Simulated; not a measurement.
## SCF settings and convergence: VO₂

System: VO₂, a measured crystal structure (space group P4_2/mnm); the cell holds 6 atoms. Source: COD entry 1548819, which need not be the ambient phase.

```yaml
crystal:
  lattice:
    - [4.55460, 0.00000, 0.00000]
    - [0.00000, 4.55460, 0.00000]
    - [0.00000, 0.00000, 2.85280]
  atoms:
    - { symbol: V, position: [0.00000, 0.00000, 0.00000] }
    - { symbol: V, position: [0.50000, 0.50000, 0.50000] }
    - { symbol: O, position: [0.30010, 0.30010, 0.00000] }
    - { symbol: O, position: [0.19990, 0.80010, 0.50000] }
    - { symbol: O, position: [0.69990, 0.69990, 0.00000] }
    - { symbol: O, position: [0.80010, 0.19990, 0.50000] }
```

Site labels below count the atoms in this order, from 1.

Computed with DFT, PBE, PAW, plane waves, scalar-relativistic.

```json
{
 "Plane-wave cutoff": "420 eV",
 "k-point mesh": "5×5×8 (Γ-centred)",
 "Occupations": "Fermi–Dirac smearing, 0.05 eV",
 "Spin": "collinear, starting moments V1 2.00, V2 -2.00 μB"
}
```

The total moment includes the space between the atomic spheres.

The starting density is a sum of atomic densities. β is the mixing step of the charge; the magnetisation has a step of its own, which the program sets unless it is named.

A semilocal functional without U tends to delocalise d and f electrons, and can give a metal where the real compound is an insulator. A small moment in a metal is sensitive to the mesh and the smearing. Only one magnetic start was run, with no search, so the state need not be the lowest.

Launched as:
```sh
dft run input.yaml --threads 2 --pin off --max-ram 5120MiB --backend cpu --events-out ev --progress --plain --runs-dir out
```

Machine: 2 threads of Arm Neoverse V1, on a shared host.

One run per row. The search for lower states is off throughout, and rows that name a mixer don't switch to direct minimisation unless they say so. “A, then B” is a new run with the settings A changed by B. Counts include iterations that the program adds to test a close or to solve more bands, and some failed runs stop two short of their limit.

```csv
settings,iteration limit,outcome,wall time (s),result against the default run
default SCF settings,default,converged in 28 iterations,17,reference
fixed occupations,60,converged in 19 iterations,11,"free energy shifted by +14.6 meV/atom, zero-width estimate shifted by +10.5 meV/atom, but the bands overlap, so whole fillings don't suit this cell, forces change by up to 0.012 eV/Å, pressure 0.7 GPa against 0.4"
"Broyden, β 0.3, preconditioner Kerker scaled by the density of states",60,converged in 29 iterations,16,the same free energy
"linear mixing, β 0.2, Kerker",60,not converged after 60 iterations,20,slow
"linear mixing, β 0.2, Kerker, then β lowered to 0.05",60,not converged after 60 iterations,20,slow
"linear mixing, β 0.2, Kerker, then mixing history raised to 8",60,converged in 33 iterations,19,the same free energy
"linear mixing, β 0.2, Kerker, then iteration limit raised to 200",200,converged in 108 iterations,37,the same free energy
"linear mixing, β 0.2, Kerker, then β raised to 0.5",60,not converged after 60 iterations,55,cycles
"MSR1 mixing, preconditioner Kerker",60,converged in 28 iterations,15,the same free energy
"Anderson, β 1.2, history 8",60,input refused,0.03,"invalid value for `scf.mixing.beta`: must be finite and in (0, 1]; got 1.2"
"Anderson, β 1.2, history 8, then β lowered to 0.3",60,converged in 25 iterations,14,the same free energy
"Broyden, β 0.5, preconditioner Resta",60,converged in 27 iterations,15,"the same free energy, Resta's filter was dropped, as the levels read as a metal's, so the mixing went unfiltered"
direct minimisation,150,converged in 20 iterations,84,"a free energy 29.7 meV/atom lower (another state), forces change by up to 0.074 eV/Å, pressure 1.7 GPa against 0.4, moments V1 0.83, V2 0.83 μB against V1 0.41, V2 -0.41"
"Fermi–Dirac width 0.003 eV, no switch to direct minimisation",60,converged in 25 iterations,14,"free energy shifted by +4.0 meV/atom, zero-width estimate shifted by -0.1 meV/atom, forces change by up to 0.061 eV/Å, pressure 0.3 GPa against 0.4"
"linear mixing, β 0.1, no preconditioner",60,not converged after 60 iterations,35,cycles
"linear mixing, β 0.1, no preconditioner, then mixing history raised to 8",60,converged in 39 iterations,22,the same free energy
"linear mixing, β 0.1, no preconditioner, then Kerker preconditioner added",60,not converged after 60 iterations,18,slow
"linear mixing, β 0.1, no preconditioner, then β raised to 0.5",60,not converged after 60 iterations,76,cycles
"linear mixing, β 0.1, no preconditioner, then a switch to direct minimisation allowed after 20 iterations, with a limit of 60",60,converged in 45 iterations,81,"a free energy 29.7 meV/atom lower (another state), forces change by up to 0.074 eV/Å, pressure 1.7 GPa against 0.4, moments V1 -0.83, V2 -0.83 μB against V1 0.41, V2 -0.41"
```

With the default settings (MSR1 mixing, preconditioner Kerker) the run converges, antiferromagnetic, site moments V1 0.41, V2 -0.41 μB, total 0.00 μB per cell, no gap on the k-mesh. At the default threshold and band count the same state takes 25 iterations at best (“Anderson, β 1.2, history 8, then β lowered to 0.3”) and 108 at worst (“linear mixing, β 0.2, Kerker, then iteration limit raised to 200”). 7 of 19 runs gave no result.
